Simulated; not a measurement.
# AgSbSe2: the cost of one run

Method: DFT PBEsol, scalar-relativistic, plane waves, PAW.

**1. Starting point**

Symmetry: P4/mmm, No. 123, tetragonal system. The conventional cell has a = 4.095 Å, b = 4.095 Å, c = 5.780 Å, α = 90.00°, β = 90.00°, γ = 90.00°. Around Ag (site symmetry 4/mmm) lie 6 Se at 2.89 to 2.90 Å. Sb (site symmetry 4/mmm) has 6 Se at 2.89 to 2.90 Å as nearest neighbours. Se (site symmetry 4/mmm) has 2 Ag at 2.89 Å and 4 Sb at 2.90 Å as nearest neighbours. Se (site symmetry 4/mmm) has 2 Sb at 2.89 Å and 4 Ag at 2.90 Å as nearest neighbours.

Coordinates:

```cif
data_structure
_symmetry_space_group_name_H-M 'P4/mmm'
_symmetry_Int_Tables_number 123
_cell_length_a 4.0948
_cell_length_b 4.0948
_cell_length_c 5.7801
_cell_angle_alpha 90.000
_cell_angle_beta 90.000
_cell_angle_gamma 90.000
_cell_volume 96.92
loop_
_atom_site_label
_atom_site_type_symbol
_atom_site_symmetry_multiplicity
_atom_site_Wyckoff_symbol
_atom_site_fract_x
_atom_site_fract_y
_atom_site_fract_z
_atom_site_occupancy
Ag1 Ag 1 a 0.00000 0.00000 0.00000 1
Sb1 Sb 1 d 0.50000 0.50000 0.50000 1
Se1 Se 1 b 0.00000 0.00000 0.50000 1
Se2 Se 1 c 0.50000 0.50000 0.00000 1
```

The structure comes from the Materials Project (structure only).

**2. A change within the space group**

The change: strain xx, yy, zz, yz, xz, xy = -0.5, -0.5, -9.5, +0.0, +0.0, +0.0 %.

Input file input.yaml:

```yaml
crystal:
  lattice:
    - [4.0756782793, 0.0, 0.0]
    - [0.0, 4.0756782793, 0.0]
    - [0.0, 0.0, 5.2329431995]
  atoms:
    - { symbol: Ag, position: [0.0, 0.0, 0.0] }
    - { symbol: Sb, position: [0.5, 0.5, 0.5] }
    - { symbol: Se, position: [0.0, 0.0, 0.5] }
    - { symbol: Se, position: [0.5, 0.5, 0.0] }
basis:
  ecutwfc: 420
kpoints:
  mp_grid: { grid: [10, 10, 8] }
hamiltonian:
  xc: pbesol
scf:
  occupations: { method: gaussian, width: 0.1 }
output:
  forces: true
  stress: true
  eigenvalues: true
  populations: true
```

Command:

```bash
$ dft run input.yaml --threads 1 --pin off --max-ram 1331MiB --backend cpu --events-out ev --progress --plain --runs-dir out
```

What time and memory should one allow on 1 thread of an x86-64 CPU, shared host?

About 14 s, with a peak of 0.67 GiB.
